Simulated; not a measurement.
Runs of the program on EuGe3Pt. The structure is tetragonal, space group I4mm (No. 107). The conventional cell has a = 4.463 Å, b = 4.463 Å, c = 10.062 Å, α = 90.00°, β = 90.00°, γ = 90.00°. Around Pt (site symmetry 4mm) lie 5 Ge at 2.45 to 2.49 Å. Eu (site symmetry 4mm) is surrounded by 12 Ge at 3.30 to 3.41 Å and 5 Pt at 3.49 to 3.55 Å. Around Ge (site symmetry 2mm) lie 2 Pt at 2.49 Å and 2 Ge at 2.68 Å. Ge (site symmetry 4mm) has 1 Pt at 2.45 Å and 4 Ge at 2.68 Å as nearest neighbours.

```tsv
cell	target pressure (GPa)	gap on the mesh (eV)	pressure (GPa)	moment (μB)	largest force (eV/Å)
relaxed to 5 GPa	5	none	5.0	6.76	-
relaxed to 2 GPa	2	none	2.0	6.77	-
relaxed	0	none	0.0	(b)	0.01
relaxed to 10 GPa	10	none	10.0	6.75	-
relaxed to 30 GPa	30	none	30.0	6.73	-
relaxed to 20 GPa	20	none	20.0	(a)	0.01
```

Alike in all rows: task relaxation of cell and atoms; level PBE; potentials or basis built-in PAW; spin collinear, ferromagnetic start; k mesh 8 × 8 × 8; cutoff (eV) 420; smearing fermi-dirac 0.05 eV.

Question: Fill in the values left out.

Answer: (a) 6.74; (b) 6.78.

Caveats: the plane-wave basis is chosen anew once the cell has moved, so the energies of steps on either side of that aren't comparable; without U or exact exchange the f levels are misplaced, which can close gaps and shift moments and volumes.

A k mesh can miss the band edges, and the runs leave out spin-orbit coupling on Eu, Ge, Pt.

A gap of «none» marks a metal or a gap under the smearing width.

Time and hardware: 6 timed runs behind this (PBE cell relaxation; inputs of 5 atoms) needed 3.4 to 6 min of wall time each (median 4.2 min), on 2 threads of Arm Neoverse V2. Launch command: `dft run input.yaml --threads 2 --pin off --max-ram 5632MiB --backend cpu --events-out ev --progress --plain --runs-dir out`. The hosts were shared, so the times are rough. The program was a development build.
